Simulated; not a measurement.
AlPO₄, one structure, two calculations

Cell: a Materials Project structure (computed, not necessarily an observed phase).

Space group F-43m (No. 216); a = 13.7315 Å.

```
site  Wyckoff  site symmetry       x       y       z
 Al1       4a           -43m  0.0000  0.0000  0.0000
 Al2      16e            .3m  0.6360  0.3640  0.3640
  P6      16e            .3m  0.3647  0.8647  0.3647
 P10       4b           -43m  0.5000  0.5000  0.5000
 O11      48h            ..m  0.3869  0.3869  0.7582
 O14      16e            .3m  0.4279  0.9279  0.4279
 O25      16e            .3m  0.5637  0.4363  0.4363
```

One atom of each set is listed; the run and its k-mesh use a cell of 30 atoms with edges of 9.71, 9.71, 9.71 Å.

First run. Method: Kohn–Sham DFT, PBE, plane waves and PAW, scalar-relativistic, 420 eV cutoff, Γ-centred 3×3×3 k-points, Fermi–Dirac smearing 0.02 eV.

| site | V_zz (10²¹ V/m²) | η |
| --- | --- | --- |
| Al2 | -0.63 | 0.00 |
| P6 | -0.68 | 0.00 |
| O11 | 10.48 | 0.15 |
| O14 | 10.99 | 0.00 |
| O25 | 11.25 | 0.00 |

Second run. The same atoms and settings, except that the functional is r2SCAN and the cutoff is 500 eV.

**Question.** Given the first result, estimate the second.

**Answer.** 

```csv
site,V_zz,η,change of V_zz
Al2,-0.61,0.00,+0.02
P6,-0.73,0.00,-0.05
O11,10.52,0.15,+0.04
O14,11.02,0.00,+0.03
O25,11.29,0.00,+0.04
```

The largest change of V_zz is on P6, from -0.68 to -0.73. The whole tensor moves most on O11, by 0.14 along its most changed direction. In per cent, |V_zz| changes by -3 on Al, +7 on P, 0 on O (all sites that start above 0.5). Sites without a gradient aren't listed.

For the first run: The largest force is 0.7 eV/Å, so the atoms aren't at the calculated equilibrium and relaxing them would move these values.
For the second run: With these PAW files V_zz is typically within 2 to 3 % of all-electron values, but misses above 10 % occur on Al.

Of two timed runs behind this (inputs of 30 atoms), the shorter took 20 s of wall time and the longer 45 s, on one thread of Intel Xeon 6975P-C (Granite Rapids). Launch command: `dft run input.yaml --threads 1 --pin off --max-ram 2560MiB --backend cpu --events-out ev --progress --plain --runs-dir out`. The hosts were shared, and the program was a development build.
